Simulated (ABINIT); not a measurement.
The system is SbPd.

```xyz
4
Lattice="4.0753 0.0000 0.0000 -2.0377 3.5293 0.0000 0.0000 0.0000 5.5910" Properties=species:S:1:pos:R:3 pbc="T T T"
Sb    2.0377    1.1764    4.1932
Sb    0.0000    2.3529    1.3978
Pd    0.0000    0.0000    2.7955
Pd    0.0000    0.0000    0.0000
```

Base run:

* Program: ABINIT 10.8.3 (patched build)
* Functional: PBEsol
* Potentials or basis: PseudoDojo NC SR PBEsol v0.4.1 standard
* Cutoff: 1007 eV
* k mesh: 6 × 6 × 4
* Occupations: fermi-dirac, width 0.05 eV
* Spin: no spin polarisation

Its results: band gap on the k mesh none (metal or under the smearing width); pressure -0.5 GPa.

Question: The run is repeated on the same cell with these changes: functional from PBEsol to LDA; potentials or basis from PseudoDojo NC SR PBEsol v0.4.1 standard to PseudoDojo NC SR LDA v0.4.1 standard; cutoff from 1007 eV to 1088 eV. What comes out?

Answer: Band gap on the k mesh none (metal or under the smearing width); pressure -2.7 GPa.

Wall times with 4 atoms in the input: LDA single point, 4 min on one thread of AMD EPYC 7R43 (Zen 3); PBEsol single point, 8.1 min on one thread of AMD EPYC 7571. Launch command: `abinit run.abi > log 2>&1`. This isn't a like-for-like benchmark. The hosts were shared with other jobs, which can slow a run.
